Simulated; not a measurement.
## Calculated gradients around a point defect for SiO2 with Nb replacing Si

Defect: Nb replacing Si, cell charge +1, 48 atoms; a supercell of SiO2 (cristobalite type, P4_12_12) built from a COD entry, with the ions relaxed around the defect (PBE).

Space group C2 (No. 5); a = 13.9260, b = 14.0912, c = 9.9058 Å, β = 134.66°.

```
site  Wyckoff  site symmetry       x       y       z
  Nb       2a              2  0.0000  0.8337  0.0000
 Si2       2a              2  0.5000  0.8676  0.0000
 Si3       4c              1  0.7334  0.5925  0.4687
 Si5       4c              1  0.9614  0.7357  0.6648
 Si6       4c              1  0.4733  0.7590  0.7085
 Si7       4c              1  0.2280  0.9990  0.1894
 Si8       4c              1  0.7332  0.0081  0.2101
 Si9       4c              1  0.2529  0.6574  0.0032
Si11       2b              2  0.5000  0.8997  0.5000
Si12       2b              2  0.0000  0.8982  0.5000
 O17       4c              1  0.1327  0.9062  0.0524
 O18       4c              1  0.6185  0.9325  0.0510
 O19       4c              1  0.8592  0.6508  0.5241
 O20       4c              1  0.3873  0.6618  0.6011
 O21       4c              1  0.1187  0.7072  0.8071
 O22       4c              1  0.6347  0.7381  0.8550
 O23       4c              1  0.3837  0.9691  0.3231
 O24       4c              1  0.8819  0.9651  0.3216
 O25       4c              1  0.3137  0.5843  0.9517
 O26       4c              1  0.7885  0.6056  0.8972
 O27       4c              1  0.5678  0.8351  0.4492
 O28       4c              1  0.0666  0.8313  0.4485
 O29       4c              1  0.5646  0.8011  0.1815
 O30       4c              1  0.0723  0.7598  0.2073
 O31       4c              1  0.3176  0.5202  0.7007
 O32       4c              1  0.7843  0.5305  0.6469
```

One atom of each set is listed; the run and its k-mesh use a cell of 48 atoms with edges of 9.91, 9.91, 9.91 Å.

All values are calculated (DFT, PBE, plane waves and PAW, scalar-relativistic, 420 eV cutoff, Γ-centred 3×3×3 k-points, Fermi–Dirac smearing 0.01 eV, cell charge +1), not measured.

Conventions: |V_zz| ≥ |V_yy| ≥ |V_xx|, η = (V_xx − V_yy)/V_zz, C_Q = eQV_zz/h.

Moments used: Q(93Nb) = -320.0 mb; Q(17O) = -25.58 mb. A dash for C_Q marks nuclei without such a moment.

The last gradient column comes from a run on the pure host: its own cell of 12 atoms at the same lattice, PBE, 6×6×4 k-points, ions relaxed with PBE. Small differences can come from the two k-meshes.

Task: List the sites by distance from the defect with their parameters.

Result: The run is not spin-polarised.

```
site  atoms alike  distance (Å)  to the next image (Å)  V_zz (10²¹ V/m²)     η  C_Q (MHz)  V_zz (η) in the pure host
  Nb            1          0.00                   9.91             -2.37  0.15       18.3            Si -0.38 (0.74)
 O17            2          1.84                   8.15              5.26  0.24      -3.25                9.50 (0.18)
 O30            2          1.85                   8.21              5.56  0.22      -3.44                9.50 (0.18)
 Si7            2          3.26                   7.08              2.34  0.18          –               -0.38 (0.74)
 Si5            2          3.27                   7.11              2.68  0.52          –               -0.38 (0.74)
 O31            2          3.40                   6.64              8.99  0.35      -5.56                9.50 (0.18)
 O21            2          3.74                   6.73              9.82  0.13      -6.07                9.50 (0.18)
 O28            2          3.85                   6.15              9.49  0.18      -5.87                9.50 (0.18)
 O26            2          3.98                   6.13              9.40  0.30      -5.82                9.50 (0.18)
 O25            2          4.21                   5.88              9.33  0.18      -5.77                9.50 (0.18)
 O23            2          4.29                   6.43              9.37  0.21      -5.79                9.50 (0.18)
 Si9            2          4.29                   5.73              0.84  0.86          –               -0.38 (0.74)
 O18            2          5.81                   5.85              9.21  0.26      -5.70                9.50 (0.18)
 Si2            1          6.57                   6.98              0.16  0.28          –               -0.38 (0.74)
```

The nearest sites are listed, then the nearest (where missing) and the farthest of each element: 14 of 26 sites, with |V_zz| up to 9.86 on the others.

Against the pure host, among the host's own atoms, the gradient tensor moves most on O17 at 1.84 Å, by 4.70 along its most changed direction (V_zz from 9.50 to 5.26); on Si2, the farthest listed (6.57 Å), it moves by 0.33. On Si7, Si5, Si9 and Si2 the largest value lies along another axis than in the host, so the two V_zz can't be compared directly.

The impurity has 4 O at 1.84–1.85 Å.

The defect repeats with the cell of 48 atoms, so it feels its images. O18 and Si2 lie about as near to a second image as to the first, so V_zz and η there (zeros too) aren't those beside a lone defect. The relaxation keeps the site symmetry 2 of the start, so the impurity can move only along its axis; a start off the site could end lower. A uniform background compensates the cell's charge. Without spin–orbit coupling (the program notes it for Nb) the gradients can shift by some per cent, and by up to a factor of two, as the program warns. Where η is near 1 the sign of V_zz means little.

Cost: of two timed runs behind this (inputs of 12 to 48 atoms), the shorter needed 83 s of wall time and the longer 26 min, on one thread of Arm Neoverse V1 or Arm Neoverse V2. Launch command: `dft run input.yaml --threads 1 --pin off --max-ram 3072MiB --backend cpu --events-out ev --progress --plain --runs-dir out`. The machines were shared with other jobs. The program was a development build.
